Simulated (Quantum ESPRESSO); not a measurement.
# HfN (Fm-3m) in Quantum ESPRESSO: notebook, part 2 of 2

Quantum ESPRESSO 7.5.

### Step 3. Phonons, PBE, target pressure 5 GPa, at which the enthalpy is minimised

Input file pw.in:

```
&CONTROL
  calculation = 'scf'
  prefix = 'pwscf'
  outdir = './tmp'
  pseudo_dir = './pseudo'
  tprnfor = .true.
  tstress = .true.
  disk_io = 'low'
/
&SYSTEM
  ibrav = 0
  nat = 2
  ntyp = 2
  ecutwfc = 45
  ecutrho = 360
  nbnd = 15
  occupations = 'smearing'
  smearing = 'mv'
  degauss = 0.01469973
/
&ELECTRONS
  conv_thr = 4d-10
  electron_maxstep = 120
  mixing_beta = 0.5
/
ATOMIC_SPECIES
Hf   178.4900 hf_pbe_v1.uspp.F.UPF
N     14.0070 n_pbe_v1.2.uspp.F.UPF
CELL_PARAMETERS angstrom
   0.0000000000    2.2560000000    2.2560000000
   2.2560000000    0.0000000000    2.2560000000
   2.2560000000    2.2560000000    0.0000000000
ATOMIC_POSITIONS crystal
Hf     0.0000000000    0.0000000000    0.0000000000
N      0.5000000000    0.5000000000    0.5000000000
K_POINTS automatic
10 10 10 0 0 0
```

Input file relax.in:

```
&CONTROL
  calculation = 'vc-relax'
  prefix = 'pwscf'
  outdir = './tmp'
  pseudo_dir = './pseudo'
  tprnfor = .true.
  tstress = .true.
  disk_io = 'low'
  nstep = 40
  forc_conv_thr = 0.0001
  etot_conv_thr = 1d-06
/
&SYSTEM
  ibrav = 0
  nat = 2
  ntyp = 2
  ecutwfc = 45
  ecutrho = 360
  nbnd = 15
  occupations = 'smearing'
  smearing = 'mv'
  degauss = 0.01469973
/
&ELECTRONS
  conv_thr = 4d-10
  electron_maxstep = 120
  mixing_beta = 0.5
/
&IONS
  ion_dynamics = 'bfgs'
/
&CELL
  cell_dynamics = 'bfgs'
  press = 50
  press_conv_thr = 0.2
/
ATOMIC_SPECIES
Hf   178.4900 hf_pbe_v1.uspp.F.UPF
N     14.0070 n_pbe_v1.2.uspp.F.UPF
CELL_PARAMETERS angstrom
   0.0000000000    2.2560000000    2.2560000000
   2.2560000000    0.0000000000    2.2560000000
   2.2560000000    2.2560000000    0.0000000000
ATOMIC_POSITIONS crystal
Hf     0.0000000000    0.0000000000    0.0000000000
N      0.5000000000    0.5000000000    0.5000000000
K_POINTS automatic
10 10 10 0 0 0
```

Input file scf2.in:

```
&CONTROL
  calculation = 'scf'
  prefix = 'pwscf'
  outdir = './tmp'
  pseudo_dir = './pseudo'
  tprnfor = .true.
  tstress = .true.
  disk_io = 'low'
/
&SYSTEM
  ibrav = 0
  nat = 2
  ntyp = 2
  ecutwfc = 45
  ecutrho = 360
  nbnd = 15
  occupations = 'smearing'
  smearing = 'mv'
  degauss = 0.01469973
/
&ELECTRONS
  conv_thr = 1d-13
  electron_maxstep = 120
  mixing_beta = 0.5
  startingpot = 'file'
  startingwfc = 'file'
/
ATOMIC_SPECIES
Hf   178.4900 hf_pbe_v1.uspp.F.UPF
N     14.0070 n_pbe_v1.2.uspp.F.UPF
CELL_PARAMETERS angstrom
   0.0000000000    2.2576223833    2.2576223833
   2.2576223833    0.0000000000    2.2576223833
   2.2576223833    2.2576223833    0.0000000000
ATOMIC_POSITIONS crystal
Hf     0.0000000000    0.0000000000    0.0000000000
N      0.5000000000    0.5000000000    0.5000000000
K_POINTS automatic
10 10 10 0 0 0
```

Input file ph.in:

```
phonons of HfN
&INPUTPH
  prefix = 'pwscf'
  outdir = './tmp'
  tr2_ph = 1d-18
  fildyn = 'dyn'
  niter_ph = 90
  alpha_mix(1) = 0.4
/
0.0000000000 0.0000000000 0.0000000000
```

Input file dynmat.in:

```
&INPUT
  fildyn = 'dyn'
  asr = 'crystal'
  filout = 'dynmat.disp'
  fileig = 'dynmat.eig'
/
```

Potentials or basis: GBRV 1.5 PBE.

Started as:

```
$ OMP_NUM_THREADS=1 pw.x -in pw.in > pw.out
$ OMP_NUM_THREADS=1 pw.x -in relax.in > relax.out
$ OMP_NUM_THREADS=1 pw.x -in scf2.in > scf2.out
$ OMP_NUM_THREADS=1 ph.x -in ph.in > ph.out
$ OMP_NUM_THREADS=1 dynmat.x -in dynmat.in > dynmat.out
```

pw.out:

```text
This program is part of the open-source Quantum ESPRESSO suite
     for quantum simulation of materials; please cite
[... 9 lines left out ...]
     --------------------
     sticks:   dense  smooth     PW     G-vecs:    dense   smooth      PW
     Sum         913     451    151                17933     6303    1243

     Using Slab Decomposition

     bravais-lattice index     =            0
     lattice parameter (alat)  =       6.0291  a.u.
     unit-cell volume          =     154.9687 (a.u.)^3
     number of atoms/cell      =            2
     number of atomic types    =            2
     number of electrons       =        17.00
     number of Kohn-Sham states=           15
     kinetic-energy cutoff     =      45.0000  Ry
     charge density cutoff     =     360.0000  Ry
     scf convergence threshold =      4.0E-10
     mixing beta               =       0.5000
     number of iterations used =            8  plain     mixing
     Exchange-correlation= SLA  PW   PBE  PBE
                           (   1   4   3   4   0   0   0)

     celldm(1)=   6.029107  celldm(2)=   0.000000  celldm(3)=   0.000000
     celldm(4)=   0.000000  celldm(5)=   0.000000  celldm(6)=   0.000000

     crystal axes: (cart. coord. in units of alat)
               a(1) = (   0.000000   0.707107   0.707107 )
               a(2) = (   0.707107   0.000000   0.707107 )
               a(3) = (   0.707107   0.707107   0.000000 )

     reciprocal axes: (cart. coord. in units 2 pi/alat)
               b(1) = ( -0.707107  0.707107  0.707107 )
               b(2) = (  0.707107 -0.707107  0.707107 )
               b(3) = (  0.707107  0.707107 -0.707107 )

     PseudoPot. # 1 for Hf read from file:
     hf_pbe_v1.uspp.F.UPF
     Pseudo is Ultrasoft + core correction, Zval = 12.0
     Generated by new atomic code, or converted to UPF format
     Using radial grid of  921 points,  8 beta functions with:
                l(1) =   0
                l(2) =   0
                l(3) =   0
                l(4) =   1
                l(5) =   1
                l(6) =   2
                l(7) =   2
                l(8) =   3
     Q(r) pseudized with  6 coefficients,  rinner =    1.200   1.200   1.200
                                                       1.200   1.200   1.200
                                                       1.200

     PseudoPot. # 2 for N  read from file:
     n_pbe_v1.2.uspp.F.UPF
     Pseudo is Ultrasoft + core correction, Zval =  5.0
     Generated by new atomic code, or converted to UPF format
     Using radial grid of  729 points,  4 beta functions with:
                l(1) =   0
                l(2) =   0
                l(3) =   1
                l(4) =   1
     Q(r) pseudized with  8 coefficients,  rinner =    0.900   0.900   0.900

     atomic species   valence    mass     pseudopotential
     Hf               12.00   178.49000     Hf( 1.00)
     N                 5.00    14.00700     N ( 1.00)

     48 Sym. Ops., with inversion, found

   Cartesian axes

     site n.     atom                  positions (alat units)
         1        Hf     tau(   1) = (   0.0000000   0.0000000   0.0000000  )
         2        N      tau(   2) = (   0.7071068   0.7071068   0.7071068  )

     number of k points=    47  Marzari-Vanderbilt smearing, width (Ry)=  0.0147
                       cart. coord. in units 2pi/alat
        k(    1) = (   0.0000000   0.0000000   0.0000000), wk =   0.0020000
        k(    2) = (   0.0707107   0.0707107  -0.0707107), wk =   0.0160000
        k(    3) = (   0.1414214   0.1414214  -0.1414214), wk =   0.0160000
        k(    4) = (   0.2121320   0.2121320  -0.2121320), wk =   0.0160000
        k(    5) = (   0.2828427   0.2828427  -0.2828427), wk =   0.0160000
        k(    6) = (  -0.3535534  -0.3535534   0.3535534), wk =   0.0080000
[... 39 lines left out ...]
        k(   46) = (  -0.0707107  -0.3535534   0.6363961), wk =   0.0480000
        k(   47) = (  -0.7071068   0.2828427   0.0000000), wk =   0.0240000

     Dense  grid:    17933 G-vectors     FFT dimensions: (  40,  40,  40)

     Smooth grid:     6303 G-vectors     FFT dimensions: (  25,  25,  25)

     Initial potential from superposition of free atoms

     starting charge      15.0000, renormalised to      17.0000

     negative rho (up, down):  1.224E-01 0.000E+00
     Starting wfcs are   17 randomized atomic wfcs

     Self-consistent Calculation

     iteration #  1     ecut=    45.00 Ry     beta= 0.50
     Davidson diagonalization with overlap
     ethr =  1.00E-02,  avg # of iterations =  2.9

     negative rho (up, down):  1.124E-01 0.000E+00

     total energy              =    -179.02931019 Ry
     estimated scf accuracy    <       1.57305582 Ry

     iteration #  2     ecut=    45.00 Ry     beta= 0.50
     Davidson diagonalization with overlap
     ethr =  9.25E-03,  avg # of iterations =  2.0

     negative rho (up, down):  1.118E-01 0.000E+00

     total energy              =    -179.28326538 Ry
     estimated scf accuracy    <       0.43140114 Ry
[... 55 lines left out ...]
     iteration #  9     ecut=    45.00 Ry     beta= 0.50
     Davidson diagonalization with overlap
     ethr =  3.09E-10,  avg # of iterations =  1.9

     negative rho (up, down):  1.137E-01 0.000E+00

     total energy              =    -179.35701095 Ry
     estimated scf accuracy    <          6.8E-09 Ry

     iteration # 10     ecut=    45.00 Ry     beta= 0.50
     Davidson diagonalization with overlap
     ethr =  3.98E-11,  avg # of iterations =  1.9

     negative rho (up, down):  1.137E-01 0.000E+00

     End of self-consistent calculation

          k = 0.0000 0.0000 0.0000 (   749 PWs)   bands (ev):

   -43.6976 -12.1027 -12.1027 -12.1027   1.4467  15.9252  15.9252  15.9252
    18.6342  18.6342  18.6342  20.8131  20.9697  20.9697  28.4539

          k = 0.0707 0.0707-0.0707 (   803 PWs)   bands (ev):

   -43.6917 -12.2056 -12.1116 -12.1116   1.6758  15.0076  15.3827  15.3827
    18.8585  18.9615  18.9615  21.5100  21.7062  21.7062  29.2192

          k = 0.1414 0.1414-0.1414 (   800 PWs)   bands (ev):

   -43.6761 -12.4636 -12.1337 -12.1337   2.2918  13.3360  14.3872  14.3872
    19.2419  19.7812  19.7812  22.9542  23.3748  23.3748  31.0532

          k = 0.2121 0.2121-0.2121 (   790 PWs)   bands (ev):

   -43.6568 -12.7641 -12.1608 -12.1608   3.1100  11.7294  13.5123  13.5123
    19.9692  20.9431  20.9431  24.1818  25.2964  25.2964  31.9405
[... 118 lines left out ...]
   -43.6226 -12.8512 -12.3876 -12.3876   2.6406  12.9147  15.1829  15.1829
    15.3798  22.8657  23.9691  24.2608  24.2608  27.8229  29.2161

          k =-0.0707-0.6364 0.6364 (   782 PWs)   bands (ev):

   -43.6166 -12.8775 -12.4513 -12.3961   2.6689  13.3082  14.2450  14.9478
    16.2092  23.5669  24.1002  24.3268  24.8060  27.2982  28.6487

          k = 0.0000-0.5657 0.5657 (   782 PWs)   bands (ev):

   -43.6153 -12.8215 -12.5768 -12.3646   2.9242  13.1356  13.4504  14.3270
    17.3824  23.3286  23.8449  24.9085  25.1761  27.4920  29.4793

          k =-0.7071 0.0000 0.0000 (   790 PWs)   bands (ev):

   -43.6146 -12.9114 -12.4172 -12.4172   2.5262  13.5374  15.1469  15.2581
    15.2581  23.1195  24.5623  24.5623  24.6367  27.0430  28.0291

          k = 0.2828 0.1414 0.0000 (   802 PWs)   bands (ev):

   -43.6637 -12.5453 -12.2498 -12.1616   2.6219  12.3741  14.1844  14.6018
    18.1509  20.9330  21.5547  21.8605  23.4552  26.1440  32.3998

          k = 0.3536 0.2121-0.0707 (   795 PWs)   bands (ev):

   -43.6469 -12.7483 -12.3188 -12.1900   3.1701  11.6217  13.4438  13.9804
    18.7758  21.6859  22.6013  23.0423  24.9231  27.3206  31.7761

          k =-0.2828-0.4243 0.5657 (   794 PWs)   bands (ev):

   -43.6332 -12.9142 -12.3527 -12.2263   3.6268  11.0545  13.0490  13.4262
    19.7813  22.4885  22.6151  24.5398  26.3232  27.9722  30.3098

          k =-0.2121-0.3536 0.4950 (   794 PWs)   bands (ev):

   -43.6280 -12.9772 -12.3609 -12.2438   3.8061  10.8327  13.0609  13.0909
    20.9410  21.4243  23.1194  25.3413  27.2038  27.8753  29.9230
[... 28 lines left out ...]
   -43.6218 -12.8360 -12.4348 -12.3826   2.8512  12.7712  14.1778  14.2962
    16.9382  23.3233  23.6627  24.2005  24.9743  27.9080  29.2898

          k =-0.0707-0.4950 0.6364 (   775 PWs)   bands (ev):

   -43.6165 -12.8116 -12.5470 -12.3903   3.0111  12.9090  13.5000  13.9751
    17.9232  22.5165  24.2796  24.4213  25.5950  27.9969  29.6689

          k = 0.0000-0.4243 0.5657 (   789 PWs)   bands (ev):

   -43.6172 -12.7043 -12.7012 -12.3456   3.2654  12.2343  13.4213  13.6077
    19.2888  21.4183  23.8303  24.7588  25.9909  29.0941  30.8240

          k =-0.7071 0.1414 0.0000 (   782 PWs)   bands (ev):

   -43.6146 -12.8657 -12.4660 -12.4307   2.7289  13.4901  14.1354  14.2803
    16.8263  23.4827  23.7833  24.5680  25.2247  27.2299  28.8703

          k =-0.1414-0.4243 0.7071 (   776 PWs)   bands (ev):

   -43.6197 -12.7885 -12.5565 -12.3642   3.2362  12.2509  13.4626  13.6007
    19.0634  21.5892  24.0362  24.1356  26.2757  28.8634  30.0391

          k =-0.0707-0.3536 0.6364 (   778 PWs)   bands (ev):

   -43.6165 -12.7414 -12.6249 -12.3977   3.2457  12.3762  13.4302  13.5270
    20.1603  20.2423  24.2907  24.7724  25.5433  29.5101  30.6835

          k =-0.7071 0.2828 0.0000 (   778 PWs)   bands (ev):

   -43.6145 -12.7447 -12.5921 -12.4525   3.0896  12.9802  13.4401  13.5906
    18.9317  21.2994  24.4280  24.5772  25.3212  28.9948  30.5490

     the Fermi energy is    19.0242 ev

!    total energy              =    -179.35701095 Ry
     estimated scf accuracy    <          5.4E-12 Ry
     smearing contrib. (-TS)   =      -0.00011145 Ry
     internal energy E=F+TS    =    -179.35689949 Ry

     The total energy is F=E-TS. E is the sum of the following terms:
     one-electron contribution =      -5.02095360 Ry
     hartree contribution      =      13.23578149 Ry
     xc contribution           =     -81.35985201 Ry
     ewald contribution        =    -106.21187538 Ry

     convergence has been achieved in  10 iterations

     negative rho (up, down):  1.137E-01 0.000E+00

     Forces acting on atoms (cartesian axes, Ry/au):

     atom    1 type  1   force =    -0.00000000   -0.00000000    0.00000000
     atom    2 type  2   force =     0.00000000    0.00000000   -0.00000000

     Total force =     0.000000     Total SCF correction =     0.000000

     Computing stress (Cartesian axis) and pressure

     negative rho (up, down):  1.137E-01 0.000E+00
          total   stress  (Ry/bohr**3)                   (kbar)     P=       56.32
   0.00038283  -0.00000000  -0.00000000           56.32       -0.00       -0.00
  -0.00000000   0.00038283  -0.00000000           -0.00       56.32       -0.00
  -0.00000000  -0.00000000   0.00038283           -0.00       -0.00       56.32

=------------------------------------------------------------------------------=
   JOB DONE.
=------------------------------------------------------------------------------=
```

Hardware: 1 thread of Arm Neoverse V1, shared host.

What came out:

- Free energy: -2440.2782 eV
- Relaxed volume: 11.51 Å³/atom
- Relaxed cell: a = 3.193 Å, b = 3.193 Å, c = 3.193 Å, α = 60.00°, β = 60.00°, γ = 60.00°
- Space group after relaxing (to 0.05 Å): Fm-3m (No. 225)
- Pressure after relaxing: 5.0 GPa
- Band gap on the k mesh: none (metal or under the smearing width)
- Highest phonon frequency at Γ: 493 cm⁻¹

Step by step:
| step | energy change (eV) | largest force (eV/Å) | pressure (GPa) | volume (Å³) |
| --- | --- | --- | --- | --- |
| 1 | 0.0000 | 0.0000 | 5.63 | 22.96 |
| 2 | -0.0024 | 0.0000 | 4.69 | 23.04 |
| 3 | -0.0017 | 0.0000 | 5.00 | 23.01 |
| 4 | -0.0016 | 0.0000 | 5.00 | 23.01 |

Final structure:
```
CELL_PARAMETERS angstrom
0.00000 2.25762 2.25762
2.25762 0.00000 2.25762
2.25762 2.25762 0.00000
ATOMIC_POSITIONS crystal
Hf 0.00000 0.00000 0.00000
N 0.50000 0.50000 0.50000
```

Levels at points of the mesh, in eV from the Fermi level:
```tsv
k point	band 6	band 7	band 8	band 9	band 10	band 11	band 12	band 13
(0.00, 0.00, 0.00)	-3.10	-3.10	-3.10	-0.39	-0.39	-0.39	1.77	1.94
(0.00, 0.00, -0.50)	-8.96	-6.26	-6.26	3.24	3.69	3.69	4.35	8.83
(0.00, -0.50, -0.50)	-5.49	-3.87	-3.76	-3.76	4.08	5.52	5.52	5.59
```

Phonon frequencies in cm⁻¹ (negative: imaginary):
```tsv
q point	frequencies
(0.000, 0.000, 0.000)	-2 -2 -2 493 493 493
```

Optical modes at Γ, degenerate ones joined:
```
cm⁻¹  components  symmetry  active in
 493           3       T1u         IR
```

Caveat: the cell is more than 3 GPa from zero pressure, which shifts response properties. The run has no spin-orbit coupling, so splittings on Hf are missing.
